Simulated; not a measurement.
## Energy against total moment in NiS

System: NiS, a measured crystal structure (space group P6_3/mmc); the cell holds 4 atoms. Source: COD entry 1010435; it may be a high-temperature, high-pressure or metastable form.

```xyz
4
Lattice="3.4200 0.0000 0.0000 -1.7100 2.9618 0.0000 0.0000 0.0000 5.3000" Properties=species:S:1:pos:R:3 pbc="T T T"
Ni    0.0000    0.0000    0.0000
Ni    0.0000    0.0000    2.6500
S     0.0000    1.9745    1.3250
S     1.7100    0.9873    3.9750
```

Site labels below count the atoms in this order, from 1.

Computed with DFT, PBE, PAW, plane waves, scalar-relativistic in a development build ahead of 0.2.0.

| Setting | Value |
| --- | --- |
| Plane-wave cutoff | 420 eV |
| k-point mesh | 7×7×4 (Γ-centred) |
| Occupations | Gaussian smearing, 0.05 eV |
| Valence electrons | 48 |

Site moments are integrals over atomic spheres and don't add up to the total.

For a metal this mesh leaves errors of several meV/atom.

Each run fixes N↑ − N↓ and starts with that moment spread in parallel over the Ni atoms; no search for lower states follows. Energies are free energies per cell above the lowest run, the runs with a free moment included. Each row is one local solution, which need not be the lowest state at that M. The run at M = 0 starts without moments and gives the spin-unpolarised solution; a state with cancelling moments wasn't tried, and may lie lower. The program warns that the SCF threshold is loose for stress, so pressures can be off by 0.1 GPa or more.

The run at M = 1.20 μB took 0.81 s on 2 threads of x86-64 server CPU (shared host), peak memory 0.41 GiB.

| fixed M (μB/cell) | F − F(lowest) (meV/cell) | moments of Ni1 Ni2 S3 S4 (μB) | pressure (GPa) |
| --- | --- | --- | --- |
| 0.00 | 0 | 0.00 0.00 0.00 0.00 | -0.5 |
| 0.30 | 6 | 0.12 0.12 0.03 0.03 | -0.4 |
| 0.60 | 26 | 0.22 0.22 0.06 0.06 | -0.1 |
| 0.90 | 62 | 0.34 0.34 0.08 0.08 | 0.3 |
| 1.20 | 104 | 0.45 0.45 0.11 0.11 | 0.6 |
| 1.50 | 160 | 0.55 0.55 0.14 0.14 | 1.0 |
| 1.80 | 237 | 0.66 0.66 0.18 0.18 | 1.6 |
| 2.10 | 323 | 0.76 0.76 0.21 0.21 | 2.4 |
| 2.40 | 415 | 0.87 0.87 0.24 0.24 | 3.3 |

The lowest fixed-moment run is the one at M = 0.00 μB (0 meV). With the constraint released: “parallel moments scaled by 0.1, free total moment [Ni1 0.20, Ni2 0.20 μB]” ends at 0.00 μB, 0 meV; “parallel moments, free total moment [Ni1 2.00, Ni2 2.00 μB]” ends at 0.00 μB, 0 meV.
